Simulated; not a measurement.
YRh under pressure: fit and missing row

YRh, Pm-3m, a = 3.434 Å. The structure is a COD entry; whether it is the stable form wasn't checked. The program: PBE, PAW, 420 eV, Γ-centred 12×12×12 mesh on 2 atoms, Gaussian smearing 0.10 eV; no spin polarisation. Cell and atoms are relaxed at each pressure, and no other structure is tried, so the rows at high pressure may lie past a change of phase.

```
V (Å³/atom) P (GPa)
          ?    90.04
     15.559    50.02
     17.217    24.98
     18.494    12.00
     19.557     4.07
     20.064     1.00
     20.246     0.00
     20.445    -1.05
```

Q: Take V0 = 20.246 Å³/atom, fit the third-order Birch–Murnaghan form to the other rows, and predict the missing volume.

A: With the Eulerian strain f = ½[(V0/V)^(2/3) − 1] and y = P/[3f(1 + 2f)^(5/2)], the form is the line y = B0 + 1.5 B0 (B0′ − 4) f. Rows (f, y): 0.09595, 112.0; 0.05705, 111.4; 0.03110, 110.6; 0.01168, 109.6; 0.00302, 108.7; -0.00325, 109.5. Means f = 0.03259, y = 110.30; Σ(Δf)² = 0.007211, ΣΔfΔy = 0.2248; the slope is their ratio. y = 109.3 + 31.17 f GPa, so B0 = 109.3 GPa and B0′ = 4 + 2 × (31.17)/(3 × 109.3) = 4.19. P = 90.04 GPa is met at f = 0.14154 (y = 113.71), so V = V0 (1 + 2f)^(−3/2) = 13.930 Å³/atom. The run gave 13.909 Å³/atom, so the fit is 0.021 Å³/atom too high, 0.32 % of the span of the series, against an rms of 0.004 Å³/atom on the fitted rows. The row lies outside the fitted range. A fourth-order term fitted to the same rows gives P = 89.41 GPa at this row's volume (the line 90.70, the run 90.04), no gain.

The mesh isn't the same in all rows (12×12×12, 14×14×14).

Timing: 8 of the runs behind this (inputs of 2 atoms) took 4.7 to 22 s of wall time each (median 13 s), on 1 to 4 threads of Arm Neoverse V1 (where recorded). Among them: PBE cell relaxation, 4.7 s on 4 threads. Some hosts were shared with other jobs. The program was a development build.
